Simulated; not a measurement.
# Elastic constants of SnS at 22 GPa (stress–strain coefficients): input and output

All numbers below come from DFT LDA, scalar-relativistic, plane waves, PAW.

Launched with:
```bash
dft run input.yaml --threads 1 --pin off --max-ram 3072MiB --backend cpu --events-out ev --progress --plain --runs-dir out
```

Input (bare energies are in eV):
```yaml
crystal:
  lattice:
    - [0.0, 2.6454381575, 2.6454381575]
    - [2.6454381575, 0.0, 2.6454381575]
    - [2.6454381575, 2.6454381575, 0.0]
  atoms:
    - { symbol: Sn, position: [0.5, 0.5, 0.5] }
    - { symbol: S, position: [0.0, 0.0, 0.0] }
basis:
  ecutwfc: 420
kpoints:
  mp_grid: { grid: [14, 14, 14] }
hamiltonian:
  xc: lda
scf:
  occupations: { method: fermi_dirac, width: 0.15 }
output:
  forces: true
  stress: true
  eigenvalues: true
elastic:
  mode: relaxed_ion
  amplitude: 0.005
```

From the output:
```
--- Elastic constants: 2 strain directions × 4 members + reference (group order 48) ---
  dense FFT box of the reference and of every strained cell: 27×27×27
  strains applied: 11, 23; error gains: componentwise 1.00 (the most a stress slope's error grows in a printed constant), spectral 1.73 (1 for all six strains in a standard setting)
  C = ∂σ_k/∂η_j (tension-positive GPa; Voigt order 11 22 33 23 13 12):
       349.888     42.849     42.849      0.000      0.000     -0.000
        42.849    349.888     42.849     -0.000      0.000      0.000
        42.849     42.849    349.888     -0.000     -0.000      0.000
         0.000     -0.000     -0.000    -12.592     -0.000      0.000
        -0.000      0.000      0.000      0.000    -12.592     -0.000
         0.000      0.000     -0.000      0.000      0.000    -12.592
  reference stress σ⁰ (GPa):    -22.000    -22.000    -22.000      0.000     -0.000     -0.000
  C* (energy form; C + prestress term) asymmetry max|C*_kj − C*_jk| = 1.776e-14 GPa — a small one proves nothing (zero by symmetry where the batch's group is 432, −43m or m−3m); a large one is finite-difference/SCF noise where every solve ...
  moduli (Voigt/Reuss/Hill, GPa): K = 145.20/145.20/145.20   G = 53.85/-22.20/15.83   E = 45.81   ν = 0.447
  mechanically stable: NO (min eigenvalue of sym C = -12.59 GPa)
  strain η (Voigt 11):  stress-route row diagonal C_11 = 349.89 GPa, energy-path curvature d²(F+E_count+ΔE)/dδ²/Ω₀ = 349.88 GPa
    cells at ±δ against ±2δ: C11 349.98 and 350.26 GPa, apart by 0.08 % of the column's largest entry
         δ    σ_11 (GPa) F (eV) n_scf n_hpsi n_pw
    -1.000e-2     -25.6562       -6749.3787797       8   75241    740   relax 0 steps, max|allowed force component| 2.34e-30 eV/Å
    -5.000e-3     -23.7882       -6749.4073393       4   53208    740   relax 0 steps, max|allowed force component| 1.38e-30 eV/Å
     5.000e-3     -20.2884       -6749.4582125       4   53808    744   relax 0 steps, max|allowed force component| 5.52e-30 eV/Å
     1.000e-2     -18.6511       -6749.4807014       7   64865    746   relax 0 steps, max|allowed force component| 1.38e-29 eV/Å
  strain η (Voigt 23):  stress-route row diagonal C_44 = -12.59 GPa, energy-path curvature d²(F+E_count+ΔE)/dδ²/Ω₀ = -1.60 GPa
    cells at ±δ against ±2δ: C44 -12.57 and -12.49 GPa, apart by 0.61 % of the column's largest entry
         δ    σ_23 (GPa) F (eV) n_scf n_hpsi n_pw
    -1.000e-2       0.1249       -6749.4338017       8  126161    742   relax 0 steps, max|allowed force component| 5.15e-29 eV/Å
    -5.000e-3       0.0628       -6749.4337910       4   97418    740   relax 0 steps, max|allowed force component| 8.28e-30 eV/Å
     5.000e-3      -0.0628       -6749.4337910       4   94063    740   relax 0 steps, max|allowed force component| 7.57e-29 eV/Å
     1.000e-2      -0.1249       -6749.4338017       7  109841    742   relax 0 steps, max|allowed force component| 1.42e-29 eV/Å
```

It took 100 s on 1 thread of Intel(R) Xeon(R) Platinum 8175M CPU @ 2.50GHz (Skylake/Cascade Lake), with other jobs on the host, peak memory 0.55 GiB.

Without a gap, frequencies and elastic constants depend on the k mesh and the smearing, soft modes and shear constants most. Spin–orbit coupling is left out, which matters for heavy elements. Other phases may be more stable at this pressure. A semilocal functional can close a gap that the real compound has.

As the tensor has a negative eigenvalue, the Reuss and Hill moduli of a polycrystal, and E and ν formed from them, have no physical meaning here.

The least eigenvalue is -12.6 GPa; in a metal on this mesh the verdict on stability isn't firm within about 20 GPa or a tenth of the bulk modulus.

This rock-salt form isn't the usual stable structure of the compound at low pressure. The bands only touch here, so at this level the crystal is a zero-gap semiconductor or semimetal, not an ordinary metal; spin–orbit coupling, left out, can open or move such a gap.